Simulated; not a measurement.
As, DFT, r2SCAN, all-electron LAPW, scalar-relativistic, run on 1 thread of Arm Neoverse V1 on a shared host.

Structure: COD 9009651, as refined from experiment and not relaxed.

Command: `dft run input.yaml --threads 1 --pin off --max-ram 2048MiB --backend cpu --events-out ev --progress --plain --runs-dir out`

```yaml
crystal:
  lattice:
    - [1.8797494575, 1.0852738553, 3.48577]
    - [-1.8797494575, 1.0852738553, 3.48577]
    - [0.0, -2.1705477106, 3.48577]
  atoms:
    - { symbol: As, position: [0.22754, 0.22754, 0.22754] }
    - { symbol: As, position: [0.77246, 0.77246, 0.77246] }
kpoints:
  mp_grid: { grid: [13, 13, 13] }
  band_path:
    path:
      - [0.0, 0.0, 0.0]
      - [0.5, 0.5, 0.5]
      - [0.768709909, 0.231290091, 0.5]
      - [0.5, -0.231290091, 0.231290091]
      - [0.5, 0.0, 0.0]
      - [0.0, 0.0, 0.0]
      - [0.3656450455, -0.3656450455, 0.0]
      - [0.6343549545, 0.0, 0.3656450455]
      - [0.5, 0.0, 0.5]
    npoints: 5
scf:
  occupations: { method: fermi_dirac, width: 0.05 }
hamiltonian:
  xc: r2scan
  pseudopotentials: { kind: all_electron, lapw: { basis_error: 0.001 } }
output:
  forces: true
  stress: true
  eigenvalues: true
```

How large is the problem that the program sets up?

231 irreducible k-points, 471 plane waves at Γ, 28 bands.

Estimate the wall time.

67 s of wall time for 8 SCF iterations. Times on shared machines scatter by tens of per cent.

And the same cell and mesh by PAW with the default files, asked for forces, stress, eigenvalues, efg and the same band path, on the same hardware?

27 s.
